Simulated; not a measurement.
## YS: zone-centre modes under pressure

YS, Fm-3m, a = 5.462 Å. The structure is a COD entry; whether it is the stable form wasn't checked. The program: PBEsol, PAW, 420 eV, Γ-centred 14×14×14 mesh on 2 atoms, Fermi-Dirac smearing 0.15 eV; no spin polarisation. Cell and atoms are relaxed at each pressure with the symmetry kept; optical modes at Γ by linear response, in cm⁻¹, the highest.

| P (GPa) | V (Å³/atom) | ω1 |
| --- | --- | --- |
| 0 | 20.368 | 295.9 |
| 2 | 19.991 | ? |
| 6 | 19.331 | 325.8 |

Task: Get the mode's Grüneisen parameter γ = −d ln ω/d ln V from the other rows and predict the missing frequency.

Result: ln(V/V0) = 0.0000, -0.0187, -0.0523; a line through ln(ω/ω0) of the 2 known rows gives ω1: γ = 1.841, predicted 306.3, computed 306.6. The miss is 0.1 %, or 3 % of the shift under pressure, so a constant γ serves at that level. In a metal these frequencies hang on the mesh and smearing.

Spin polarisation was left out, and a magnetic state may lie lower.

Time and hardware: 3 timed runs behind this (PBEsol phonon) took 35 to 38 s of wall time each, on one thread of Arm Neoverse V2. The hosts were shared with other jobs. The program was a development build.
